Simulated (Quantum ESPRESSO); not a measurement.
# BaH2 (P6_3/mmc) in Quantum ESPRESSO: a series of runs, part 2 of 4

Quantum ESPRESSO 7.5. Earlier steps stand in the parts before.

## (3) Dielectric tensor, LDA

The input, pw.in:

```
&CONTROL
  calculation = 'scf'
  prefix = 'pwscf'
  outdir = './tmp'
  pseudo_dir = './pseudo'
  tprnfor = .true.
  tstress = .true.
  disk_io = 'low'
/
&SYSTEM
  ibrav = 0
  celldm(1) = 8
  nat = 6
  ntyp = 2
  ecutwfc = 45
  ecutrho = 360
  nbnd = 19
  occupations = 'smearing'
  smearing = 'fd'
  degauss = 0.00367493
/
&ELECTRONS
  conv_thr = 1.2d-09
  electron_maxstep = 120
  mixing_beta = 0.5
/
ATOMIC_SPECIES
Ba   137.3270 ba_lda_v1.uspp.F.UPF
H      1.0080 h_lda_v1.4.uspp.F.UPF
CELL_PARAMETERS alat
  1.0540006637582   0.0000000000000   0.0000000000000
 -0.5270003318909   0.9127913504405   0.0000000000000
  0.0000000000000   0.0000000000000   1.4303555749470
ATOMIC_POSITIONS crystal
Ba     0.3333333333    0.6666666667    0.2500000000
Ba     0.6666666667    0.3333333333    0.7500000000
H      0.0000000000    0.0000000000    0.0000000000
H      0.0000000000    0.0000000000    0.5000000000
H      0.6666666667    0.3333333333    0.2500000000
H      0.3333333333    0.6666666667    0.7500000000
K_POINTS automatic
2 2 2 0 0 0
```

The input, scf2.in:

```
&CONTROL
  calculation = 'scf'
  prefix = 'pwscf'
  outdir = './tmp'
  pseudo_dir = './pseudo'
  tprnfor = .true.
  tstress = .true.
  disk_io = 'low'
/
&SYSTEM
  ibrav = 0
  celldm(1) = 8
  nat = 6
  ntyp = 2
  ecutwfc = 45
  ecutrho = 360
  nbnd = 19
  occupations = 'fixed'
/
&ELECTRONS
  conv_thr = 1d-13
  electron_maxstep = 120
  mixing_beta = 0.5
  startingpot = 'file'
  startingwfc = 'file'
/
ATOMIC_SPECIES
Ba   137.3270 ba_lda_v1.uspp.F.UPF
H      1.0080 h_lda_v1.4.uspp.F.UPF
CELL_PARAMETERS alat
  1.0540006637582   0.0000000000000   0.0000000000000
 -0.5270003318909   0.9127913504405   0.0000000000000
  0.0000000000000   0.0000000000000   1.4303555749470
ATOMIC_POSITIONS crystal
Ba     0.3333333333    0.6666666667    0.2500000000
Ba     0.6666666667    0.3333333333    0.7500000000
H      0.0000000000    0.0000000000    0.0000000000
H      0.0000000000    0.0000000000    0.5000000000
H      0.6666666667    0.3333333333    0.2500000000
H      0.3333333333    0.6666666667    0.7500000000
K_POINTS automatic
2 2 2 0 0 0
```

The input, ph.in:

```
dielectric of BaH2
&INPUTPH
  prefix = 'pwscf'
  outdir = './tmp'
  tr2_ph = 1d-18
  fildyn = 'dyn'
  niter_ph = 90
  alpha_mix(1) = 0.7
  epsil = .true.
  trans = .false.
  zeu = .true.
/
0.0000000000 0.0000000000 0.0000000000
```

Potentials or basis: GBRV 1.5 LDA.

The run is started by

```
$ OMP_NUM_THREADS=1 pw.x -in pw.in > pw.out
$ OMP_NUM_THREADS=1 pw.x -in scf2.in > scf2.out
$ OMP_NUM_THREADS=1 ph.x -in ph.in > ph.out
```

pw.out:

```text
This program is part of the open-source Quantum ESPRESSO suite
     for quantum simulation of materials; please cite
[... 9 lines left out ...]
     --------------------
     sticks:   dense  smooth     PW     G-vecs:    dense   smooth      PW
     Sum        1765     877    253                81261    28753    4491

     Using Slab Decomposition

     bravais-lattice index     =            0
     lattice parameter (alat)  =       8.0000  a.u.
     unit-cell volume          =     704.5736 (a.u.)^3
     number of atoms/cell      =            6
     number of atomic types    =            2
     number of electrons       =        24.00
     number of Kohn-Sham states=           19
     kinetic-energy cutoff     =      45.0000  Ry
     charge density cutoff     =     360.0000  Ry
     scf convergence threshold =      1.2E-09
     mixing beta               =       0.5000
     number of iterations used =            8  plain     mixing
     Exchange-correlation=  SLA  PZ   NOGX NOGC
                           (   1   1   0   0   0   0   0)

     celldm(1)=   8.000000  celldm(2)=   0.000000  celldm(3)=   0.000000
     celldm(4)=   0.000000  celldm(5)=   0.000000  celldm(6)=   0.000000

     crystal axes: (cart. coord. in units of alat)
               a(1) = (   1.054001   0.000000   0.000000 )
               a(2) = (  -0.527000   0.912791   0.000000 )
               a(3) = (   0.000000   0.000000   1.430356 )

     reciprocal axes: (cart. coord. in units 2 pi/alat)
               b(1) = (  0.948766  0.547770 -0.000000 )
               b(2) = (  0.000000  1.095541  0.000000 )
               b(3) = (  0.000000 -0.000000  0.699127 )

     PseudoPot. # 1 for Ba read from file:
     ba_lda_v1.uspp.F.UPF
     Pseudo is Ultrasoft + core correction, Zval = 10.0
     Generated by new atomic code, or converted to UPF format
     Using radial grid of  907 points,  7 beta functions with:
                l(1) =   0
                l(2) =   0
                l(3) =   1
                l(4) =   1
                l(5) =   2
                l(6) =   2
                l(7) =   3
     Q(r) pseudized with  6 coefficients,  rinner =    1.700   1.700   1.700
                                                       1.700   1.700   1.700
                                                       1.700

     PseudoPot. # 2 for H  read from file:
     h_lda_v1.4.uspp.F.UPF
     Pseudo is Ultrasoft, Zval =  1.0
     Generated by new atomic code, or converted to UPF format
     Using radial grid of  615 points,  2 beta functions with:
[... 18 lines left out ...]
         6        H      tau(   6) = (  -0.0000000   0.6085276   1.0727667  )

     number of k points=     4  Fermi-Dirac smearing, width (Ry)=  0.0037
                       cart. coord. in units 2pi/alat
        k(    1) = (   0.0000000   0.0000000   0.0000000), wk =   0.2500000
        k(    2) = (   0.0000000   0.0000000  -0.3495634), wk =   0.2500000
        k(    3) = (   0.0000000  -0.5477703   0.0000000), wk =   0.7500000
        k(    4) = (   0.0000000  -0.5477703  -0.3495634), wk =   0.7500000

     Dense  grid:    81261 G-vectors     FFT dimensions: (  54,  54,  72)

     Smooth grid:    28753 G-vectors     FFT dimensions: (  40,  40,  50)

     Initial potential from superposition of free atoms

     starting charge      23.9745, renormalised to      24.0000

     negative rho (up, down):  1.956E-01 0.000E+00
     Starting wfcs are   30 randomized atomic wfcs

     Self-consistent Calculation

     iteration #  1     ecut=    45.00 Ry     beta= 0.50
     Davidson diagonalization with overlap
     ethr =  1.00E-02,  avg # of iterations =  2.8

     negative rho (up, down):  1.891E-01 0.000E+00
[... 49 lines left out ...]
     iteration #  7     ecut=    45.00 Ry     beta= 0.50
     Davidson diagonalization with overlap
     ethr =  5.13E-10,  avg # of iterations =  2.0

     negative rho (up, down):  1.819E-01 0.000E+00

     End of self-consistent calculation

          k = 0.0000 0.0000 0.0000 (  3547 PWs)   bands (ev):

   -21.0106 -20.8347  -6.8072  -5.9954  -5.9954  -5.7433  -5.7433  -5.6746
     1.7840   3.1720   5.6943   6.1475   8.7793   8.7793   9.7309   9.7309
     9.7887   9.7887  10.5976

          k = 0.0000 0.0000-0.3496 (  3564 PWs)   bands (ev):

   -20.9237 -20.9237  -6.3013  -6.3013  -5.8709  -5.8709  -5.8709  -5.8709
     2.8610   2.8610   5.6923   5.6923   8.6410   8.6410   8.6410   8.6410
     9.9361   9.9361  12.0129

          k = 0.0000-0.5478 0.0000 (  3614 PWs)   bands (ev):

   -20.9192 -20.8615  -6.5240  -6.3807  -6.2293  -6.1674  -6.0252  -5.7576
     3.5899   3.8836   4.5106   4.5822   8.5677   9.7976   9.8316  10.9906
    11.5008  11.8988  12.2869

          k = 0.0000-0.5478-0.3496 (  3600 PWs)   bands (ev):

   -20.8900 -20.8900  -6.7099  -6.7099  -5.9693  -5.9693  -5.8495  -5.8495
     3.8507   3.8507   4.8069   4.8069   8.3253   8.3253   9.8618   9.8618
    11.6934  11.6935  12.3052

     the Fermi energy is     7.1920 ev

!    total energy              =    -145.50688910 Ry
     estimated scf accuracy    <          9.8E-10 Ry
     smearing contrib. (-TS)   =      -0.00000000 Ry
     internal energy E=F+TS    =    -145.50688910 Ry

     The total energy is F=E-TS. E is the sum of the following terms:
     one-electron contribution =      -9.69369677 Ry
     hartree contribution      =      12.84984634 Ry
     xc contribution           =     -58.13451441 Ry
     ewald contribution        =     -90.52852426 Ry

     convergence has been achieved in   7 iterations

     negative rho (up, down):  1.819E-01 0.000E+00

     Forces acting on atoms (cartesian axes, Ry/au):

     atom    1 type  1   force =    -0.00000000   -0.00000000   -0.00000000
     atom    2 type  1   force =     0.00000000    0.00000000    0.00000000
     atom    3 type  2   force =    -0.00000000   -0.00000000   -0.00000000
     atom    4 type  2   force =     0.00000000    0.00000000    0.00000000
     atom    5 type  2   force =    -0.00000000    0.00000000    0.00000000
     atom    6 type  2   force =     0.00000000   -0.00000000    0.00000000

     Total force =     0.000000     Total SCF correction =     0.000000

     Computing stress (Cartesian axis) and pressure

     negative rho (up, down):  1.819E-01 0.000E+00
          total   stress  (Ry/bohr**3)                   (kbar)     P=      -24.13
  -0.00023283  -0.00000000   0.00000000          -34.25       -0.00        0.00
  -0.00000000  -0.00023283   0.00000000           -0.00      -34.25        0.00
   0.00000000  -0.00000000  -0.00002653            0.00       -0.00       -3.90

=------------------------------------------------------------------------------=
   JOB DONE.
=------------------------------------------------------------------------------=
```

scf2.out:

```text
This program is part of the open-source Quantum ESPRESSO suite
     for quantum simulation of materials; please cite
[... 9 lines left out ...]
     --------------------
     sticks:   dense  smooth     PW     G-vecs:    dense   smooth      PW
     Sum        1765     877    253                81261    28753    4491
[... 185 lines left out ...]
  -0.00023287  -0.00000000   0.00000000          -34.26       -0.00        0.00
  -0.00000000  -0.00023287   0.00000000           -0.00      -34.26        0.00
   0.00000000   0.00000000  -0.00002661            0.00        0.00       -3.92

=------------------------------------------------------------------------------=
   JOB DONE.
=------------------------------------------------------------------------------=
```

ph.out:

```text
This program is part of the open-source Quantum ESPRESSO suite
     for quantum simulation of materials; please cite
         "P. Giannozzi et al., J. Phys.:Condens. Matter 21 395502 (2009);
         "P. Giannozzi et al., J. Phys.:Condens. Matter 29 465901 (2017);
         "P. Giannozzi et al., J. Chem. Phys. 152 154105 (2020);
     in publications or presentations arising from this work. More details at

     IMPORTANT: XC functional enforced from input :
[... 226 lines left out ...]
      E*z (        0.00000       -0.00000       -1.19542 )

     INITIALIZATION:

     DIELECTRIC CONSTANT AND EFFECTIVE CHARGES:

      Additional routines

=------------------------------------------------------------------------------=
   JOB DONE.
=------------------------------------------------------------------------------=
```

Wall time 2 min (1 thread of Arm Neoverse V1, shared host); peak memory 0.55 GiB.

What came out:

```yaml
Free_energy: -1979.7221 eV
Pressure: -2.4 GPa
Band_gap_on_the_k_mesh: 2.18 eV, indirect (least direct gap 2.63 eV)
```

Caveat: the k mesh is coarse (spacing up to 0.81 Å⁻¹), so the values aren't converged; the mesh is thin for the dielectric tensor, Born charges and intensities, which usually come out too large; spin-orbit coupling is left out, which moves the levels of the heavy elements. A k mesh can miss the band edges.

## (4) Dielectric tensor, LDA

Changes to pw.in since step 3:

```diff
@@ -41,2 +41,2 @@
 K_POINTS automatic
-2 2 2 0 0 0
+4 4 2 0 0 0
```

Changes to scf2.in since step 3:

```diff
@@ -41,2 +41,2 @@
 K_POINTS automatic
-2 2 2 0 0 0
+4 4 2 0 0 0
```

ph.in is that of step 3.

Potentials or basis: GBRV 1.5 LDA.

The run is started by

```
$ OMP_NUM_THREADS=1 pw.x -in pw.in > pw.out
$ OMP_NUM_THREADS=1 pw.x -in scf2.in > scf2.out
$ OMP_NUM_THREADS=1 ph.x -in ph.in > ph.out
```

pw.out:

```text
This program is part of the open-source Quantum ESPRESSO suite
     for quantum simulation of materials; please cite
[... 9 lines left out ...]
     --------------------
     sticks:   dense  smooth     PW     G-vecs:    dense   smooth      PW
     Sum        1765     877    253                81261    28753    4491

     Using Slab Decomposition

     bravais-lattice index     =            0
     lattice parameter (alat)  =       8.0000  a.u.
     unit-cell volume          =     704.5736 (a.u.)^3
     number of atoms/cell      =            6
     number of atomic types    =            2
     number of electrons       =        24.00
     number of Kohn-Sham states=           19
     kinetic-energy cutoff     =      45.0000  Ry
     charge density cutoff     =     360.0000  Ry
     scf convergence threshold =      1.2E-09
     mixing beta               =       0.5000
     number of iterations used =            8  plain     mixing
     Exchange-correlation=  SLA  PZ   NOGX NOGC
                           (   1   1   0   0   0   0   0)

     celldm(1)=   8.000000  celldm(2)=   0.000000  celldm(3)=   0.000000
     celldm(4)=   0.000000  celldm(5)=   0.000000  celldm(6)=   0.000000

     crystal axes: (cart. coord. in units of alat)
               a(1) = (   1.054001   0.000000   0.000000 )
               a(2) = (  -0.527000   0.912791   0.000000 )
               a(3) = (   0.000000   0.000000   1.430356 )

     reciprocal axes: (cart. coord. in units 2 pi/alat)
               b(1) = (  0.948766  0.547770 -0.000000 )
               b(2) = (  0.000000  1.095541  0.000000 )
[... 159 lines left out ...]
     3.5126   3.5126   4.7959   4.7959   8.9332   8.9332   9.2733   9.2733
    10.4020  10.4020  11.7632

          k = 0.0000-0.5478 0.0000 (  3614 PWs)   bands (ev):

   -20.8924 -20.8346  -6.4992  -6.3643  -6.2023  -6.1395  -6.0083  -5.7282
     3.5650   3.8811   4.4800   4.5275   8.5727   9.7949   9.8364  10.9813
    11.5043  11.9126  12.2936

          k = 0.0000-0.5478-0.3496 (  3600 PWs)   bands (ev):

   -20.8632 -20.8632  -6.6890  -6.6890  -5.9407  -5.9407  -5.8277  -5.8277
     3.8189   3.8189   4.7836   4.7836   8.3260   8.3260   9.8677   9.8677
    11.6851  11.6851  12.3221

          k = 0.2372 0.4108 0.0000 (  3595 PWs)   bands (ev):
[... 7 lines left out ...]
   -20.8632 -20.8632  -6.6295  -6.6295  -6.0766  -6.0766  -5.7633  -5.7633
     4.2397   4.2397   4.4800   4.4800   7.8954   7.8954   9.8943   9.8943
    11.6021  11.6022  12.5933

     the Fermi energy is     6.9371 ev

!    total energy              =    -145.52239458 Ry
     estimated scf accuracy    <          5.8E-11 Ry
     smearing contrib. (-TS)   =      -0.00000000 Ry
     internal energy E=F+TS    =    -145.52239458 Ry

     The total energy is F=E-TS. E is the sum of the following terms:
     one-electron contribution =      -9.72957839 Ry
     hartree contribution      =      12.85967708 Ry
     xc contribution           =     -58.12396900 Ry
     ewald contribution        =     -90.52852426 Ry

     convergence has been achieved in   8 iterations

     negative rho (up, down):  1.814E-01 0.000E+00

     Forces acting on atoms (cartesian axes, Ry/au):

     atom    1 type  1   force =    -0.00000000   -0.00000000   -0.00000000
     atom    2 type  1   force =    -0.00000000    0.00000000   -0.00000000
     atom    3 type  2   force =     0.00000000    0.00000000    0.00000000
     atom    4 type  2   force =     0.00000000    0.00000000   -0.00000000
     atom    5 type  2   force =     0.00000000    0.00000000    0.00000000
     atom    6 type  2   force =    -0.00000000   -0.00000000    0.00000000

     Total force =     0.000000     Total SCF correction =     0.000000

     Computing stress (Cartesian axis) and pressure

     negative rho (up, down):  1.814E-01 0.000E+00
          total   stress  (Ry/bohr**3)                   (kbar)     P=      -31.64
  -0.00023255  -0.00000000   0.00000000          -34.21       -0.00        0.00
  -0.00000000  -0.00023255   0.00000000           -0.00      -34.21        0.00
   0.00000000   0.00000000  -0.00018023            0.00        0.00      -26.51

=------------------------------------------------------------------------------=
   JOB DONE.
=------------------------------------------------------------------------------=
```

scf2.out:

```text
This program is part of the open-source Quantum ESPRESSO suite
     for quantum simulation of materials; please cite
[... 9 lines left out ...]
     --------------------
     sticks:   dense  smooth     PW     G-vecs:    dense   smooth      PW
     Sum        1765     877    253                81261    28753    4491
[... 204 lines left out ...]
  -0.00023256  -0.00000000   0.00000000          -34.21       -0.00        0.00
  -0.00000000  -0.00023256   0.00000000           -0.00      -34.21        0.00
   0.00000000   0.00000000  -0.00018022            0.00        0.00      -26.51

=------------------------------------------------------------------------------=
   JOB DONE.
=------------------------------------------------------------------------------=
```

ph.out:

```text
This program is part of the open-source Quantum ESPRESSO suite
     for quantum simulation of materials; please cite
         "P. Giannozzi et al., J. Phys.:Condens. Matter 21 395502 (2009);
         "P. Giannozzi et al., J. Phys.:Condens. Matter 29 465901 (2017);
         "P. Giannozzi et al., J. Chem. Phys. 152 154105 (2020);
     in publications or presentations arising from this work. More details at

     IMPORTANT: XC functional enforced from input :
[... 227 lines left out ...]
      E*z (        0.00000       -0.00000       -1.30154 )

     INITIALIZATION:

     DIELECTRIC CONSTANT AND EFFECTIVE CHARGES:

      Additional routines

=------------------------------------------------------------------------------=
   JOB DONE.
=------------------------------------------------------------------------------=
```

It took 2.8 min on 1 thread of Arm Neoverse V1, shared host; peak memory 0.56 GiB.

What came out:

```yaml
Free_energy: -1979.9330 eV
Pressure: -3.2 GPa
Band_gap_on_the_k_mesh: 1.79 eV, indirect (least direct gap 2.68 eV)
Electronic_dielectric_tensor_diagonal: 5.87, 5.87, 5.53
Born_charges_mean_of_the_diagonal: Ba +2.33; H -1.21, -1.26 e
```

Levels at points of the mesh, in eV from the valence-band top:
```tsv
k point	band 9	band 10	band 11	band 12	band 13	band 14	band 15	band 16
(0.00, 0.00, 0.00)	-4.34	-2.94	-0.48	0.00	2.68	2.68	3.64	3.64
(0.00, 0.00, -0.50)	-3.26	-3.26	-0.46	-0.46	2.54	2.54	2.54	2.54
(0.00, -0.50, 0.00)	-2.54	-2.22	-1.62	-1.58	2.47	3.69	3.73	4.88
(0.00, -0.50, -0.50)	-2.28	-2.28	-1.32	-1.32	2.22	2.22	3.76	3.76
```

Electronic dielectric tensor:
```
5.87 0.00 0.00
0.00 5.87 0.00
0.00 0.00 5.53
```

Born effective charge tensors (e):
atom 1, Ba
```
2.46 0.00 0.00
0.00 2.46 0.00
0.00 0.00 2.05
```
atom 2, Ba
```
2.46 0.00 0.00
0.00 2.46 0.00
0.00 0.00 2.05
```
atom 3, H
```
-1.34  0.00  0.00
 0.00 -1.34  0.00
 0.00  0.00 -0.95
```
atom 4, H
```
-1.34  0.00  0.00
 0.00 -1.34  0.00
 0.00  0.00 -0.95
```
atom 5, H
```
-1.20  0.00  0.00
 0.00 -1.20  0.00
 0.00  0.00 -1.40
```
atom 6, H
```
-1.20  0.00  0.00
 0.00 -1.20  0.00
 0.00  0.00 -1.40
```

Caveat: the k mesh is coarse (spacing up to 0.52 Å⁻¹), so the values aren't converged; the mesh is thin for the dielectric tensor, Born charges and intensities, which usually come out too large; the cell is more than 3 GPa from zero pressure, which shifts response properties; on a mesh that holds Γ this program's dielectric tensor can be off by some percent beyond the error of the mesh; spin-orbit coupling is left out, which moves the levels of the heavy elements; the Born charges break their sum rule by 0.28 e, a sign of too thin a mesh. A k mesh can miss the band edges.

[end of part 2 of 4]
